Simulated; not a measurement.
# Quadrupolar parameters in TiZn2O4

The cell is a computed structure from the Materials Project (it need not be an observed phase).

```cif
data_TiZn2O4
_symmetry_space_group_name_H-M 'P4_322'
_symmetry_Int_Tables_number 95
_cell_length_a 6.0850
_cell_length_b 6.0850
_cell_length_c 8.4702
_cell_angle_alpha 90.000
_cell_angle_beta 90.000
_cell_angle_gamma 90.000
loop_
_atom_site_label
_atom_site_type_symbol
_atom_site_symmetry_multiplicity
_atom_site_Wyckoff_symbol
_atom_site_fract_x
_atom_site_fract_y
_atom_site_fract_z
Ti Ti 4 b 0.2386 0.5000 0.2500
Zn5 Zn 4 a 0.0000 0.2432 0.0000
Zn7 Zn 4 c 0.2538 0.2538 0.6250
O13 O 8 d 0.5158 0.7337 0.7331
O15 O 8 d 0.7343 0.9744 0.4986
```

One atom of each set is listed.

All values are calculated (DFT, r2SCAN, plane waves and PAW, scalar-relativistic, 500 eV cutoff, Γ-centred 4×4×3 k-points, Fermi–Dirac smearing 0.02 eV), not measured.

Conventions: |V_zz| ≥ |V_yy| ≥ |V_xx|, η = (V_xx − V_yy)/V_zz, C_Q = eQV_zz/h.

Ti-47: I = 5/2, Q = 302.0 mb; ⁶⁷Zn: I = 5/2, Q = 122.0 mb; 17O: I = 5/2, Q = -25.58 mb. Nuclear quadrupole moments: year-2017 set (Pyykkö).

```json
{"site": "Ti", "atoms": "4", "first shell": "6 O at 1.93–2.07 Å", "V_xx, V_yy, V_zz (10²¹ V/m²)": "0.23, 0.33, -0.56", "η": "0.17", "C_Q (MHz)": "-4.11"}
{"site": "Zn5", "atoms": "4", "first shell": "6 O at 2.09–2.19 Å", "V_xx, V_yy, V_zz (10²¹ V/m²)": "0.19, 1.21, -1.40", "η": "0.72", "C_Q (MHz)": "-4.13"}
{"site": "Zn7", "atoms": "4", "first shell": "4 O at 2.00 Å", "V_xx, V_yy, V_zz (10²¹ V/m²)": "-0.34, -0.37, 0.72", "η": "0.04", "C_Q (MHz)": "2.11"}
{"site": "O13", "atoms": "8", "first shell": "2 Ti at 1.98–2.07 Å, 2 Zn at 2.00–2.19 Å", "V_xx, V_yy, V_zz (10²¹ V/m²)": "-1.29, -1.98, 3.27", "η": "0.21", "C_Q (MHz)": "-2.03"}
{"site": "O15", "atoms": "8", "first shell": "1 Ti at 1.93 Å, 3 Zn at 2.00–2.14 Å", "V_xx, V_yy, V_zz (10²¹ V/m²)": "-1.06, -2.01, 3.07", "η": "0.31", "C_Q (MHz)": "-1.90"}
```

At this cell the r2SCAN pressure is -7 GPa, so with r2SCAN the cell would shrink if it were relaxed. The entry's cell may itself be off. With these PAW files V_zz is typically within 2 to 3 % of all-electron values, but misses above 10 % occur on Zn.

The run took 3 min of wall time (3 min of CPU time) and 1.3 GiB at its peak, on 1 thread of Arm Neoverse V2 (aarch64; 8 cores open to the job, memory cap 2.5 GiB, no GPU), a shared host with a load of 0.2 a core.
